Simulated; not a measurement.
## HfPt: computed DOS

```cif
data_structure
_symmetry_space_group_name_H-M 'Pm-3m'
_symmetry_Int_Tables_number 221
_cell_length_a 3.2300
_cell_length_b 3.2300
_cell_length_c 3.2300
_cell_angle_alpha 90.000
_cell_angle_beta 90.000
_cell_angle_gamma 90.000
_cell_volume 33.70
loop_
_atom_site_label
_atom_site_type_symbol
_atom_site_symmetry_multiplicity
_atom_site_Wyckoff_symbol
_atom_site_fract_x
_atom_site_fract_y
_atom_site_fract_z
_atom_site_occupancy
Hf1 Hf 1 a 0.00000 0.00000 0.00000 1
Pt1 Pt 1 b 0.50000 0.50000 0.50000 1
```

The runs use the primitive cell with vectors (3.230, 0.000, 0.000), (0.000, 3.230, 0.000), (0.000, 0.000, 3.230) Å, to which the k mesh refers.

The geometry is COD entry 1522741, unchecked; take it as a test cell.

Spin–orbit coupling is left out, though it moves levels of the heavy atoms by tenths of an eV or more.

These are results of DFT, PBEsol, all-electron LAPW, scalar-relativistic, not measurements.

Numerical set-up: a Γ-centred 11×11×11 k mesh, Fermi–Dirac smearing of 0.03 eV, basis error target 1 meV/atom, no spin polarisation.

States per eV and cell, averaged over 0.6 eV, from -5.8 to 3.6 eV, with energies (bin centres) from the Fermi level; empty bins are left out. The partial columns, the largest 3 alone, are projections on Löwdin-orthogonalised atomic shells (those that the program's projection atoms carry: the occupied ones and, for some elements, an empty d or f shell; other empty shells have no column), summed over atoms of an element. Weights on diffuse s and p shells depend on that basis and aren't pure angular character.

```
E (eV)  total  Pt 5d  Hf 5d  Pt 6s
  -5.6   2.74   1.83   0.62   0.09
  -5.0   2.71   2.03   0.51   0.06
  -4.4   3.79   3.08   0.60   0.05
  -3.8   3.77   3.10   0.42   0.13
  -3.2   2.04   1.53   0.29   0.08
  -2.6   1.04   0.50   0.33   0.06
  -2.0   0.47   0.25   0.11   0.05
  -1.4   0.68   0.36   0.20   0.07
  -0.8   1.33   0.48   0.59   0.07
  -0.2   1.55   0.40   0.85   0.05
   0.4   1.91   0.40   1.28   0.04
   1.0   2.23   0.36   1.60   0.08
   1.6   1.61   0.18   1.25   0.04
   2.2   1.29   0.12   1.05   0.02
   2.8   0.83   0.09   0.63   0.03
   3.4   0.83   0.09   0.58   0.04
```

Task: Which of the resolved shells contributes most within 0.3 eV of the Fermi level?

Result: Hf 5d, with 59 % of all states there; Pt 5d follows with 24 %.

Task: Where is the centre of the filled Pt 5d states between -14 eV and the top of the filled states?

Result: -4.13 eV from the Fermi level.

Cost: the run behind this (2 atoms in its input) took 27 s on one thread of Intel Xeon 6975P-C (Granite Rapids), with a peak memory of 0.49 GiB. Command: `dft run input.yaml --threads 1 --pin off --max-ram 3072MiB --backend cpu --events-out ev --progress --plain --runs-dir out`. The host was shared with other jobs. The program was a development build.
